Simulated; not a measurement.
**MgSe: which input changes reach the field gradients?**

Cell: a computed structure from the Materials Project (it need not be an observed phase).

```xyz
4
Lattice="4.2215 0.0000 0.0000 -2.1107 3.6559 0.0000 0.0000 0.0000 6.8167" Properties=species:S:1:pos:R:3 pbc="T T T"
Mg    2.1107    1.2186    3.3969
Mg    0.0000    2.4373    6.8052
Se    2.1107    1.2186    5.9761
Se    0.0000    2.4373    2.5678
```

Atoms are numbered from 1 in the order listed; like atoms form one site, named after its first atom.

Reference run. The numbers come from a DFT calculation (PBE, plane waves and PAW, scalar-relativistic, 420 eV cutoff, Γ-centred 8×8×4 k-points, Fermi–Dirac smearing 0.02 eV).

It gives V_zz (10²¹ V/m²) Se -0.11 (η 0.00), among others. Each of these runs changes the input as listed (caps on SCF iterations aside):

A. kpoints.mp_grid.grid: [8, 8, 4] → [6, 6, 3]; kpoints.mp_grid.shift: not typed → [0.5, 0.5, 0.5]
B. basis.ecutwfc: not typed → 22.0 Ry; crystal.symmetry: not typed → {detect: false}

(1) How does each run end, and how far do the gradients move?

Answers

(1) 

| run | Se V_zz (η) | largest change of a gradient tensor, all atoms | note |
| --- | --- | --- | --- |
| A | -0.079 (0.80) | 0.05 | converged; mesh coarser than the reference's; the mesh lowers the symmetry |
| B | -0.11 (0.00) | 0.00 | converged; cutoff below the recommended one |

Run A moves them most, on Se (V_zz from -0.11 to -0.079).

Run A changes kpoints.mp_grid.grid, kpoints.mp_grid.shift together, so the table can't tell their shares apart.

Time and hardware: 3 timed runs behind this (inputs of 4 atoms) took 8.7 to 23 s of wall time each, on one thread of Arm Neoverse V2. Launch command: `dft run input.yaml --threads 1 --pin off --max-ram 2560MiB --backend cpu --events-out ev --progress --plain --runs-dir out`. The hosts were shared, and the program was a development build.
